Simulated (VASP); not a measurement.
Set up this calculation in VASP 6.6.1, as the native input.

- Task: relaxation of cell and atoms
- Functional: PBE
- Potentials or basis: VASP PAW PBE potentials, release 64 (Ba_sv, Zr_sv, O)
- Cutoff: 520 eV
- k mesh: 9 × 9 × 9
- Occupations: gaussian, width 0.1 eV
- Spin: no spin polarisation
- Further INCAR settings: ALGO = Normal; EDIFF = 1e-06; IBRION = 2; EDIFFG = -0.01; NSW = 90; ISIF = 3

The structure of Ba2ZrO4 lies in POSCAR:

```
Ba2ZrO4
1.0
   -2.1022500000      2.1022500000      6.7935000000
    2.1022500000     -2.1022500000      6.7935000000
    2.1022500000      2.1022500000     -6.7935000000
Ba Zr O
2 1 4
Direct
    0.3524000000      0.3524000000      0.0000000000
    0.6476000000      0.6476000000      0.0000000000
    0.0000000000      0.0000000000      0.0000000000
    0.1720000000      0.1720000000      0.0000000000
    0.8280000000      0.8280000000      0.0000000000
    0.5000000000      0.0000000000      0.5000000000
    0.0000000000      0.5000000000      0.5000000000
```

These files were run (other wordings do the same):

INCAR

```
SYSTEM = Ba2ZrO4
PREC = Accurate
ENCUT = 520
EDIFF = 1E-6
ISMEAR = 0
SIGMA = 0.1
LREAL = .FALSE.
LASPH = .TRUE.
NELM = 120
ALGO = Normal
ISIF = 3
LWAVE = .FALSE.
LCHARG = .FALSE.
GGA = PE
IBRION = 2
NSW = 90
EDIFFG = -0.01
KPAR = 2
```

KPOINTS

```
regular mesh
0
G
  9 9 9
  0 0 0
```

Potentials or basis: VASP PAW PBE potentials, release 64 (Ba_sv, Zr_sv, O).

Run with:

```sh
$ cat potpaw_PBE.64/Ba_sv/POTCAR potpaw_PBE.64/Zr_sv/POTCAR potpaw_PBE.64/O/POTCAR > POTCAR
$ mpirun -np 2 vasp_std > vasp.out
```

It gave:

```json
{
  "Relaxed volume": "17.40 Å³/atom",
  "Relaxed cell": "a = 7.437 Å, b = 7.437 Å, c = 7.437 Å, α = 146.96°, β = 146.96°, γ = 47.42°",
  "Space group after relaxing (to 0.05 Å)": "I4/mmm (No. 139)",
  "Energy gained by relaxing": "79.9 meV/atom",
  "Ionic steps": "10",
  "Pressure after relaxing": "0.0 GPa",
  "Largest force after relaxing": "0.009 eV/Å",
  "Band gap on the k mesh": "3.11 eV, indirect (least direct gap 3.23 eV)"
}
```

Caveat: spin-orbit coupling is left out, which moves the levels of the heavy elements; an odd mesh through Γ misses points on the zone boundary, where band edges often lie.

Run time: 35 min on 2 MPI ranks on Intel(R) Xeon(R) Platinum 8488C (Sapphire Rapids), with other jobs on the host, peak memory 0.64 GiB a rank.
